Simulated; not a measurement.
Runs of the program on BaFeO3. Symmetry: Pm-3m, No. 221, cubic system. Conventional cell: a = 4.020 Å, b = 4.020 Å, c = 4.020 Å, α = 90.00°, β = 90.00°, γ = 90.00°. Ba (site symmetry m-3m) is surrounded by 12 O at 2.84 Å. Fe (site symmetry m-3m) has 6 O at 2.01 Å as nearest neighbours. O (site symmetry 4/mmm) is surrounded by 2 Fe at 2.01 Å.

```csv
task,level,spin,U,cell,k mesh,smearing,hubbard projectors,double counting,gap on the mesh (eV),pressure (GPa),moment (μB),relaxed volume (Å³/atom)
single point,RPBE,"collinear, ferromagnetic start",-,as given,7 × 7 × 7,gaussian 0.05 eV,-,-,none,(a),3.88,-
density of states,PBEsol+U,"non-collinear, random start, SOC",Fe d U = 3 eV,as given,5 × 5 × 5,gaussian 0.05 eV,ortho-atomic (the default),fll (the default),none,-8.8,-,-
relaxation of cell and atoms,PBEsol+D4,"collinear, ferromagnetic start",-,relaxed,7 × 7 × 7,fermi-dirac 0.05 eV,-,-,-,0.0,3.69,11.67
single point,LDA,"collinear, ferromagnetic start",-,as given,7 × 7 × 7,gaussian 0.02 eV,-,-,none,-17.2,(c),-
relaxation of cell and atoms,PBEsol+D3(BJ),"collinear, ferromagnetic start",-,relaxed,7 × 7 × 7,fermi-dirac 0.05 eV,-,-,-,0.0,3.57,(b)
```

Alike in all rows: potentials or basis built-in PAW; cutoff (eV) 420.

Problem. Fill in the values left out.

Solution. (a) -1.5; (b) 11.55; (c) 3.85.

Caveats: the PAW data sets come from PBE, with cores solved anew for the run's functional, which leaves a small shift of forces and pressure; a cell with one magnetic atom can't hold antiferromagnetic order, which such compounds often take (some runs); semilocal functionals often make such compounds metallic where correlation or magnetic order opens a gap, which also shifts bond lengths (some runs); the plane-wave basis is chosen anew once the cell has moved, so the energies of steps on either side of that aren't comparable (some runs); moments are unreliable in this version under spin-orbit coupling with a hybrid or U, so they aren't listed (some runs); the magnetic or orbital state may not be the lowest (some runs); the thresholds are loose for stress (some runs).

A k mesh can miss the band edges, and rows without SOC leave out spin-orbit coupling on Ba.

A gap of «none» marks a metal or a gap under the smearing width.

Runs at the PBE level aren't shown here.

Time and hardware: 5 timed runs behind this (inputs of 5 atoms) took 2.6 s to 2 min of wall time each (median 7.6 s), on 2 threads of AMD EPYC 9R45 (Zen 5) or Intel Xeon Platinum 8488C (Sapphire Rapids). Among them: LDA single point, 2.6 s; RPBE single point, 3.4 s; PBEsol+D3(BJ) cell relaxation, 7.6 s; PBEsol+D4 cell relaxation, 8.8 s. Launch command: `dft run input.yaml --threads 2 --pin off --max-ram 5632MiB --backend cpu --events-out ev --progress --plain --runs-dir out`. The times give a sense of scale, and aren't a controlled comparison. The hosts were shared, and the program was a development build.
